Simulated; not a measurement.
# AuSb$_{2}$: enthalpy against pressure

AuSb$_{2}$, Fm-3m, a = 6.837 Å. The structure is a COD entry; whether it is the stable form wasn't checked. The program: r2SCAN, PAW, 500 eV, Γ-centred 10×10×10 mesh on 3 atoms, Gaussian smearing 0.10 eV; no spin polarisation. Cell and atoms are relaxed at each pressure, and no other structure is tried, so the rows at high pressure may lie past a change of phase. y is the enthalpy over the state at zero pressure; there V0 = 26.638 Å³/atom. The pressures are the targets, met within 0.04 GPa.

```
P (GPa) y (eV/atom)
   -3.0      -0.5091
    0.0       0.0000
    3.0       0.4898
    8.0       1.2726
   15.0            ?
   30.0       4.3897
   60.0       8.1422
```

Task: Fit y = c1 P + c2 P² + c3 P³ to the other rows, say what c1 and c2 mean, and predict the missing value.

Result: Least squares on the rows shown. y = 0.16551 P − 0.00078359 P² + 4.7807×10⁻⁶ P³. Since dH/dP = V, c1 is V0: 0.16551 eV/GPa × 160.2 = 26.515 Å³ against 26.638; c2 = −V0/(2B0) gives B0 = 106 GPa, where a Birch–Murnaghan fit to the volumes of the same runs (not shown) gives 79 GPa: a cubic over this range folds the higher terms into c2. Above P = −c2/(3 c3) = 55 GPa the cubic's slope, the volume, would rise with pressure, so the form fails there. At P = 15.0 the fit asked for gives 2.3225 eV/atom. The run gave 2.3110 eV/atom, so the fit is 0.0115 eV/atom too high, 0.13 % of the span of the series, against an rms of 0.0030 eV/atom on the fitted rows. With a term in P⁴ added, a fit to the same known rows predicts 2.3101 eV/atom, so most of the miss is curvature that the known rows already hold. Also, this row ran on the mesh 12×12×12, its neighbour on 10×10×10, which can shift it a little.

The mesh isn't the same in all rows (10×10×10, 12×12×12). Spin–orbit coupling is left out, which can shift energies with elements as heavy as these.

Timing: 7 of the runs behind this (inputs of 3 atoms) took 15 to 32 s of wall time each (median 19 s), on one thread of AMD EPYC 9R45 (Zen 5) or Arm Neoverse V1. Of these: r2SCAN cell relaxation, 32 s. Launch command: `dft run input.yaml --threads 1 --pin off --max-ram 2560MiB --backend cpu --events-out ev --progress --plain --runs-dir out`. The hosts were shared with other jobs. The program was a development build.
